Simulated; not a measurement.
# MnRh (P4/mmm): relaxation of cell and atoms with revPBE+D4

Aim: the relaxation of cell and atoms of MnRh with revPBE+D4.

All numbers are computed with an electronic-structure code; they aren't measurements. Logs are shortened: lines on timing, memory, paths and dates and some standing lists are left out, and cuts for length are marked.

**1. The crystal as given**

Symmetry: P4/mmm, No. 123, tetragonal system. The conventional cell has a = 2.779 Å, b = 2.779 Å, c = 3.560 Å, α = 90.00°, β = 90.00°, γ = 90.00°. Around Rh (site symmetry 4/mmm) lie 8 Mn at 2.65 Å and 4 Rh at 2.78 Å. Mn (site symmetry 4/mmm) is surrounded by 8 Rh at 2.65 Å and 4 Mn at 2.78 Å.

**2. Relaxation of cell and atoms, revPBE+D4, collinear spin, ferromagnetic start**

input.yaml reads:

```yaml
crystal:
  lattice:
    - [2.7789296501, 0.0, 0.0]
    - [0.0, 2.7789296501, 0.0]
    - [0.0, 0.0, 3.56]
  atoms:
    - { symbol: Rh, position: [0.5, 0.5, 0.5], spin: 0.6 }
    - { symbol: Mn, position: [0.0, 0.0, 0.0], spin: 4.0 }
hamiltonian:
  xc: revpbe
  pseudopotentials: { kind: paw }
  dispersion: d4
magnetization:
  spin_polarized: true
kpoints:
  mp_grid: { grid: [10, 10, 8] }
scf:
  occupations: { method: fermi_dirac, width: 0.05 }
output:
  forces: true
  stress: true
  eigenvalues: true
  write_density: true
  write_potential: true
  elf: true
  volumetric_format: npy
relax:
  f_tol: 0.01
  max_steps: 40
  cell: { stress_tol: 0.05 }
```

Potentials or basis: built-in PAW.

The run is started by

```
$ dft run input.yaml --threads 2 --pin off --max-ram 5632MiB --backend cpu --events-out ev --progress --plain --runs-dir out
```

Log:

```text
Warning: RAYON_NUM_THREADS=2 ignored (pool sized by the plan → 2); use --threads N
Engine: dft, aarch64-unknown-linux-gnu
Pseudopotentials: kind: paw
Pseudopotential: Rh, paw, valence charge 17, recommended cutoff 420 eV (normal), Rh.paw
Pseudopotential: Mn, paw, valence charge 15, recommended cutoff 420 eV (normal), Mn.paw
Functional definition: revPBE
  parameter kappa = 1.245
  parameter beta = 0.06672455060314922
  exchange = pbe_x(kappa = kappa, mu = beta*pi^2/3)
  correlation = pbe_c(beta = beta)
Crystal: 2 atoms, lattice volume = 27.492 Å³
Basis set: ecut = 420 eV, 543 PW (Γ), exchange–correlation on 40×40×48 points (8 copies of the dense FFT grid, shifted against one another)
Bands: 23, of which v1, the nominal top of the filled ones, is band 16 counted from 1 (15 counted from 0)
Symmetry: 16 space group operations
Space group: P4/mmm (ITA 123), of the structure as read, at distance tolerance 3.0e-5 Å
Magnetic group: BNS 123.339 (UNI 999), of the structure as read, at distance tolerance 3.0e-5 Å
k-points: 105 of 800
Non-local potential: Rh, projectors of the file, l = 0: 3, l = 1: 2, l = 2: 2, l = 3: 1
Non-local potential: Mn, projectors of the file, l = 0: 3, l = 1: 2, l = 2: 3, l = 3: 1
PAW form: soft (Blöchl's): semilocal exchange-correlation on the pseudo side does not see the compensation charge
PAW frozen core: Rh, regenerated for the run's functional, and the local potential with it (the file was generated under x = pbe(κ = 0.804, μ = 0.2195149727645171), c = pbe(β = 0.06672455060314922))
PAW frozen core: Mn, regenerated for the run's functional, and the local potential with it (the file was generated under x = pbe(κ = 0.804, μ = 0.2195149727645171), c = pbe(β = 0.06672455060314922))
PAW one-centre angular grid: Rh, 590 points (default); XC on 64 Gauss nodes
PAW one-centre angular grid: Mn, 590 points (default); XC on 64 Gauss nodes
Initial density: superposition of atomic densities (chi_scale 0.1, normalization cell)
Starting moments: Σ|m| = 4.6 μB on 2 of 2 sites
Initial wavefunctions: pseudopotential atomic-orbital guess
Functional: x = revpbe(κ = 1.245, μ = 0.2195149727645171), c = pbe(β = 0.06672455060314922)
SCF iter   1: F=—  HF=-10312.757241 eV  |F-HF|=—  |Δ(HF+E_count)|=         —  Δρ=5.75e-2 (↑5.75e-2 ↓4.35e-2)  dr2=2.36e0  dr2_m=1.35e-1  M=3.836 μB ∫|m|=3.870 μB  β_m=0.30  ethr=3.10e-3  ⟨swp⟩=4.8  Hψ=18413  notcnv=0
Mixer restart at iter 1: flushing history
preconditioner: auto → none  [metal: Δε(μ)=0.003 eV  Ē_g=9.153 eV  σ=0.050 eV  W_gap=0.02  n_scr=6 (ndim 8)  ℏωp=28.3 eV  f_vac=0.000  D(μ)=2.68/eV (n_scr^D=36)  sad-step TF]
SCF iter   2: F=—  HF=-10312.261926 eV  |F-HF|=—  |Δ(HF+E_count)|=   4.95e-1  Δρ=3.46e-2 (↑3.46e-2 ↓2.82e-2)  dr2=9.08e-1  dr2_m=6.06e-2  M=3.816 μB ∫|m|=3.864 μB  β_m=0.51  ethr=3.10e-3  ⟨swp⟩=2.0  Hψ=7592  notcnv=0  defer=291
SCF iter   3: F=—  HF=-10312.359930 eV  |F-HF|=—  |Δ(HF+E_count)|=   9.80e-2  Δρ=1.91e-2 (↑1.91e-2 ↓1.36e-2)  dr2=2.32e-1  dr2_m=1.81e-2  M=3.695 μB ∫|m|=3.782 μB  β_m=0.42  ethr=2.84e-3  ⟨swp⟩=2.2  Hψ=7772  notcnv=0  defer=295
SCF iter   4: F=—  HF=-10312.348950 eV  |F-HF|=—  |Δ(HF+E_count)|=         —  Δρ=1.63e-2 (↑1.42e-2 ↓1.63e-2)  dr2=1.77e-2  dr2_m=5.26e-2  M=3.455 μB ∫|m|=3.611 μB  β_m=0.42  ethr=7.24e-4  ⟨swp⟩=2.2  Hψ=7968  notcnv=0  defer=291
Mixer restart at iter 4: flushing history
SCF iter   5: F=—  HF=-10312.370630 eV  |F-HF|=—  |Δ(HF+E_count)|=   2.17e-2  Δρ=1.01e-2 (↑9.58e-3 ↓1.01e-2)  dr2=7.97e-3  dr2_m=2.15e-2  M=3.446 μB ∫|m|=3.604 μB  β_m=0.62  ethr=5.54e-5  ⟨swp⟩=2.1  Hψ=7741  notcnv=0  defer=291
SCF iter   6: F=—  HF=-10312.382777 eV  |F-HF|=—  |Δ(HF+E_count)|=   1.21e-2  Δρ=8.00e-3 (↑7.59e-3 ↓8.00e-3)  dr2=6.64e-2  dr2_m=2.53e-3  M=3.418 μB ∫|m|=3.593 μB  β_m=0.52  ethr=2.49e-5  ⟨swp⟩=2.1  Hψ=9521  notcnv=0  defer=284
SCF iter   7: F=—  HF=-10312.382771 eV  |F-HF|=—  |Δ(HF+E_count)|=   6.37e-6  Δρ=1.73e-3 (↑1.73e-3 ↓1.54e-3)  dr2=3.53e-4  dr2_m=5.60e-4  M=3.399 μB ∫|m|=3.574 μB  β_m=0.55  ethr=2.49e-5  ⟨swp⟩=2.2  Hψ=9946  notcnv=0  defer=278
[... 152 lines left out ...]
Basis set: ecut = 420 eV, 513 PW (Γ), exchange–correlation on 48×48×40 points (8 copies of the dense FFT grid, shifted against one another)
iter 1 solved again at ethr=1.46e-9 eV; its pass at ethr=3.10e-3 eV (dr2=4.68e-7 eV) is discarded
SCF iter   1: F=—  HF=-10312.591218 eV  |F-HF|=—  |Δ(HF+E_count)|=         —  Δρ=3.80e-6 (↑3.65e-6 ↓3.80e-6)  dr2=3.67e-9  dr2_m=7.24e-10  M=4.099 μB ∫|m|=4.166 μB  β_m=0.65  ethr=1.46e-9  ⟨swp⟩=4.1  Hψ=36821  notcnv=0
preconditioner: auto → none  [metal: Δε(μ)=0.004 eV  Ē_g=9.257 eV  σ=0.050 eV  W_gap=0.02  n_scr=0 (ndim 8)  ℏωp=28.6 eV  f_vac=0.000  D(μ)=1.67/eV (n_scr^D=18)]
SCF iter   2: F=—  HF=-10312.591218 eV  |F-HF|=—  |Δ(HF+E_count)|=   3.99e-8  Δρ=2.21e-6 (↑2.21e-6 ↓1.52e-6)  dr2=2.56e-9  dr2_m=1.59e-10  M=4.099 μB ∫|m|=4.166 μB  β_m=0.40  ethr=1.15e-11  ⟨swp⟩=2.0  Hψ=8129  notcnv=0
SCF iter   3: F=—  HF=-10312.591218 eV  |F-HF|=—  |Δ(HF+E_count)|=  5.29e-10  Δρ=1.19e-6 (↑9.20e-7 ↓1.19e-6)  dr2=1.12e-10  dr2_m=9.82e-11  M=4.099 μB ∫|m|=4.166 μB  β_m=0.50  ethr=8.00e-12  ⟨swp⟩=2.3  Hψ=7038  notcnv=0
SCF iter   4: F=—  HF=-10312.591218 eV  |F-HF|=—  |Δ(HF+E_count)|=   1.30e-9  Δρ=5.80e-7 (↑3.02e-7 ↓5.80e-7)  dr2=7.81e-11  dr2_m=3.46e-11  M=4.099 μB ∫|m|=4.166 μB  β_m=0.75  ethr=1.00e-12  ⟨swp⟩=2.4  Hψ=7448  notcnv=0
SCF iter   5: F=—  HF=-10312.591218 eV  |F-HF|=—  |Δ(HF+E_count)|=  6.24e-10  Δρ=3.29e-7 (↑1.60e-7 ↓3.29e-7)  dr2=1.99e-11  dr2_m=1.33e-11  M=4.099 μB ∫|m|=4.166 μB  β_m=0.88  ethr=1.00e-12  ⟨swp⟩=2.1  Hψ=6143  notcnv=0
SCF iter   6: F=—  HF=-10312.591218 eV  |F-HF|=—  |Δ(HF+E_count)|=  2.16e-10  Δρ=9.66e-8 (↑9.66e-8 ↓7.65e-8)  dr2=5.43e-12  dr2_m=2.73e-13  M=4.099 μB ∫|m|=4.166 μB  β_m=0.69  ethr=1.00e-12  ⟨swp⟩=1.8  Hψ=5882  notcnv=0
SCF iter   7: F=—  HF=-10312.591218 eV  |F-HF|=—  |Δ(HF+E_count)|=  1.82e-12  Δρ=6.35e-8 (↑2.18e-8 ↓6.35e-8)  dr2=1.03e-12  dr2_m=4.04e-13  M=4.099 μB ∫|m|=4.166 μB  β_m=0.63  ethr=1.00e-12  ⟨swp⟩=1.0  Hψ=4830  notcnv=0
SCF iter   8: F=-10312.591218 eV  HF=-10312.591218 eV  |F-HF|=7.28e-12  |Δ(HF+E_count)|=  5.46e-12  Δρ=7.67e-8 (↑3.45e-8 ↓7.67e-8)  dr2=4.92e-12  dr2_m=1.42e-13  M=4.099 μB ∫|m|=4.166 μB  ethr=1.00e-12  ⟨swp⟩=3.1  Hψ=17245  notcnv=0
SCF 11 converged in 8 iterations: F = -10312.591218 eV  dr2 = 4.92e-12
relax step  11: F+E_penalty+E_count = -10312.59121800 eV  Δ(F+E_penalty+E_count) = -2.631e-5 eV  max|allowed force component| = 3.353e-30 eV/Å  Δτ_max = 0.0000 Å  P = -0.011 GPa  Ω = 26.948 Å³  stress off target by 2.16e-2 GPa  SCF on the basis re-selected at this cell (its energy is not comparable with the rows above)  (8 SCF iters)
basis re-selected at this cell: Δ(F+E_penalty+E_count) = -2.631e-5 eV, ΔP = -0.001 GPa vs the last step (what re-selecting the basis moved, of the pressure what is left beyond the Pulay correction that the steps carried, after the strain that the cell walked since its last selection, with what the two solves' SCF thresholds leave and, on support functions, any second-order correction that the steps lacked; it is no measure of the basis error at this ecutwfc). The dense FFT grid was sized anew with the basis: this SCF ran on 24×24×20 points, the steps before it on 24×24×24, so part of this shift can come from that change (see relax.cell in the input reference). This SCF's stress stands 2.16e-2 GPa from its target on what of the cell is left free (relax.cell.stress_tol is 5.00e-2 GPa) and its largest allowed force component is 3.35e-30 eV/Å (relax.f_tol is 1.00e-2 eV/Å): within both
SCF converged after 8 iterations
Magnetization: 4.0986 μB (18.0493 up, 13.9507 down)
Absolute magnetization: 4.1657 μB (∫|ρ↑−ρ↓|, with the PAW one-centre terms)
Spin contamination: 0.1073 ħ² per cell (⟨S²⟩ above its minimum at these occupations)
Per-site moments (μB) at R_I (Å): [(0.5823876147344584, 1.0710156302231992), (3.4211988729419023, 1.0710156302231992)]
Free energy (F): -10312.591218 eV
Harris-Foulkes:  -10312.591218 eV  (|F-HF|=7.28e-12)
Internal energy: -10312.577775 eV  (E = F + TS)
E sigma→0 (E₀):  -10312.584496 eV
Entropy (-TS):   -0.013443 eV (-6.722 meV/atom)
Fermi energy:    19.564402 eV
--- Per-component energies (eV) ---
  E_band       = -299.445468
  E_kinetic    = 876.639581
  E_local      = -3357.779371  (includes V_loc(G=0)·N_el)
  E_nonlocal   = 599.656109
  E_hartree    = 1288.954400
  E_xc         = -335.758176
  E_vxc        = -423.856791  (∫ρ·V_xc dr)
  E_paw        = -4897.890597  (= ΣΔE_a)
  E_vpaw       = -572.014591  (= ΣTr[D̂ρ^β])
  E_aug_tail   = 0.000818  (compensation charges beyond the density's cutoff)
  E_ewald      = -4484.450151
  E_disp       = -1.839993  (pairwise vdW)
  E_core_change = -0.110394  (= ΣΔE_core)
  E_smearing   = -0.013443  (= −TS)
  E_closure    = 0.000000  (closes the sum)
  Σ components = -10312.591218   (vs F -10312.591218, Δ=0.00e0)
--- Forces (eV/Å), atoms counted from 1 ---
  atom   1  Rh     0.00000000     0.00000000     0.00000000
  atom   2  Mn     0.00000000    -0.00000000     0.00000000
  max |Σ_I F_I| component: 5.92e-30 eV/Å
--- Stress (GPa, compression-positive) ---
       -0.005539       0.000000      -0.000000
        0.000000      -0.005539      -0.000000
       -0.000000      -0.000000      -0.021607
  P = ⅓ Tr σ = -0.0109 GPa (-0.109 kbar)
--- Band table (eV; the first three rows and the last of 210) ---
  k-point 0 ↑: bands = ["-61.4921", "-59.0996", "-30.1673", "-30.1673", "-30.1631", "-26.9440", "-26.9440", "-26.9415", "11.4047", "13.9307", "13.9369", "16.7375", "16.7583", "16.7583", "18.3548", "18.3757", "19.8355", "19.8355", "19.8442", "28.2972", "28.2972", "28.4088", "35.6479"]
  k-point 1 ↑: bands = ["-61.4911", "-59.0987", "-30.1699", "-30.1652", "-30.1652", "-26.9629", "-26.9443", "-26.9443", "11.7178", "14.0766", "14.1287", "16.7542", "16.7542", "16.8416", "18.1893", "18.4307", "19.4650", "19.4650", "19.7152", "26.9702", "29.0117", "29.0117", "35.3210"]
  k-point 2 ↑: bands = ["-61.4887", "-59.0965", "-30.1862", "-30.1602", "-30.1602", "-27.0142", "-26.9452", "-26.9452", "12.5870", "14.4987", "14.6039", "16.7789", "16.7789", "17.1408", "17.6675", "18.6438", "18.6658", "18.6658", "19.3561", "24.3316", "30.8186", "30.8186", "34.6425"]
  k-point 104 ↓: bands = ["-58.5755", "-57.6769", "-26.5509", "-26.5509", "-26.5497", "-26.4675", "-26.4675", "-26.4595", "15.5915", "15.5915", "15.6017", "18.6095", "18.6095", "18.6149", "19.9682", "19.9873", "22.2640", "22.2757", "28.8848", "28.9061", "28.9061", "29.1675", "29.8721"]
--- Relaxed structure (9 steps of the walk, 8 accepted, 2 SCFs on fresh bases) ---
  F+E_penalty+E_count = -10312.59121800 eV   max|allowed force component| = 3.353e-30 eV/Å   (the final SCF, on the basis selected at the relaxed cell)
  cell:  # Å, volume = 26.9476 Å³
    - [3.001398262327311, -1.5516403216308804e-33, -4.122931273894087e-33]
    - [-1.5516403216308804e-33, 3.001398262327311, 3.5466064494420124e-34]
    - [-4.827412656772463e-33, 4.543446776192848e-34, 2.9913910671012034]
  atoms:
    - { symbol: Rh, position: [0.5, 0.5, 0.5000000000000001] }
    - { symbol: Mn, position: [4.094664762582341e-34, 8.649556308397077e-35, 2.2400431674096626e-35] }
```

Run time: 60 s. Hardware: 2 threads of Arm Neoverse V2, shared host; peak memory 0.41 GiB.

Results:

* Free energy: -10312.5912 eV
* Relaxed volume: 13.47 Å³/atom
* Relaxed cell: a = 3.001 Å, b = 3.001 Å, c = 2.991 Å, α = 90.00°, β = 90.00°, γ = 90.00°
* Space group after relaxing (to 0.05 Å): Pm-3m (No. 221)
* Energy gained by relaxing: 104.2 meV/atom
* Ionic steps: 10
* Pressure after relaxing: 0.0 GPa
* Band gap on the k mesh: none (metal or under the smearing width)
* Net moment: 4.10 μB per cell
* Absolute moment: 4.17 μB per cell
* Site moments: Rh +0.58; Mn +3.42 μB

Step by step:
| step | energy change (eV) | largest force (eV/Å) | volume (Å³) |
| --- | --- | --- | --- |
| 1 | 0.0000 | 0.0000 | 27.49 |
| 2 | -0.0481 | 0.0000 | 26.42 |
| 3 | -0.1091 | 0.0000 | 26.27 |
| 4 | -0.1861 | 0.0000 | 26.40 |
| 5 | -0.2031 | 0.0000 | 27.28 |
| 6 | -0.2067 | 0.0000 | 26.93 |
| 7 | -0.2067 | 0.0000 | 26.92 |
| 8 | -0.2084 | 0.0000 | 26.92 |
| 9 | -0.2084 | 0.0000 | 26.95 |
| 10 | -0.2085 | 0.0000 | 26.95 |

Final structure:
```
Rh Mn
1.0
     3.00140    0.00000    0.00000
     0.00000    3.00140    0.00000
     0.00000    0.00000    2.99139
Rh Mn
1 1
Cartesian
  1.5007 1.5007 1.4957
  0.0000 0.0000 0.0000
```

Levels at points of the mesh, in eV from the Fermi level:
Spin up:
```tsv
k point	band 16	band 17	band 18	band 19	band 20	band 21
(0.00, 0.00, 0.00)	-1.19	0.27	0.27	0.28	8.73	8.73
(0.00, 0.00, -0.50)	-2.20	-1.58	-1.13	-0.17	1.04	14.31
(0.00, -0.50, 0.00)	-2.19	-1.58	-1.12	-0.21	0.99	14.34
(0.00, -0.50, -0.50)	-0.42	0.48	0.48	0.58	0.58	7.44
(-0.50, -0.50, 0.00)	-0.44	0.45	0.45	0.58	0.58	7.41
(-0.50, -0.50, -0.50)	-1.22	-0.37	-0.35	8.06	8.21	8.22
```
Spin down:
```tsv
k point	band 10	band 11	band 12	band 13	band 14	band 15	band 16	band 17	band 18	band 19
(0.00, 0.00, 0.00)	-4.55	-4.54	-1.62	-1.59	-1.59	1.64	1.66	2.62	2.62	2.62
(0.00, 0.00, -0.50)	-3.35	-3.30	-2.11	-2.11	-0.87	-0.12	0.76	0.76	1.64	1.70
(0.00, -0.50, 0.00)	-3.37	-3.31	-2.11	-2.08	-0.85	-0.13	0.75	0.78	1.65	1.66
(0.00, -0.50, -0.50)	-4.36	-2.99	-2.99	0.34	0.84	0.85	0.90	1.89	2.66	2.93
(-0.50, -0.50, 0.00)	-4.37	-2.96	-2.96	0.33	0.82	0.82	0.87	1.87	2.65	2.94
(-0.50, -0.50, -0.50)	-3.97	-3.96	-0.95	-0.95	-0.95	0.40	0.42	2.70	2.71	9.32
```

Caveat: the plane-wave basis is chosen anew once the cell has moved, so the energies of steps on either side of that aren't comparable; pairwise dispersion overbinds metals, which lowers pressure and volume; the PAW data sets come from PBE, with cores solved anew for the run's functional, which leaves a small shift of forces and pressure.
